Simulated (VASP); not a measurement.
A run of VASP 6.6.1 is set up as follows.

File INCAR:

```
PREC = Accurate ; ENCUT = 520
EDIFF = 1E-6 ; ISMEAR = 0
SIGMA = 0.5 ; LREAL = F
LASPH = T ; NELM = 60
ALGO = Fast ; ISIF = 2
LWAVE = F ; LCHARG = T
GGA = PE ; LELF = T
LVHAR = T ; NBANDS = 30
```

KPOINTS

```
Automatic mesh
0
Gamma
  5 5 5
```

File POSCAR:

```
CuAu3
1.0
    3.9800000000      0.0000000000      0.0000000000
    0.0000000000      3.9800000000      0.0000000000
    0.0000000000      0.0000000000      3.9800000000
Cu Au
1 3
Direct
    0.0000000000      0.0000000000      0.0000000000
    0.0000000000      0.5000000000      0.5000000000
    0.5000000000      0.0000000000      0.5000000000
    0.5000000000      0.5000000000      0.0000000000
```

Potentials or basis: VASP PAW PBE potentials, release 64 (Cu, Au).

Launch:

```bash
$ cat potpaw_PBE.64/Cu/POTCAR potpaw_PBE.64/Au/POTCAR > POTCAR
$ mpirun -np 1 vasp_std > vasp.out
```

(1) What does it give for the band gap on the k mesh?

(2) Predict the pressure.

## Answers

(1) none (metal or under the smearing width).

(2) 8.3 GPa.

The PBE single point behind this (4 atoms in its input) needed 12 s of wall time on one MPI rank of Intel Xeon 6975P-C (Granite Rapids). The host was shared with other jobs.
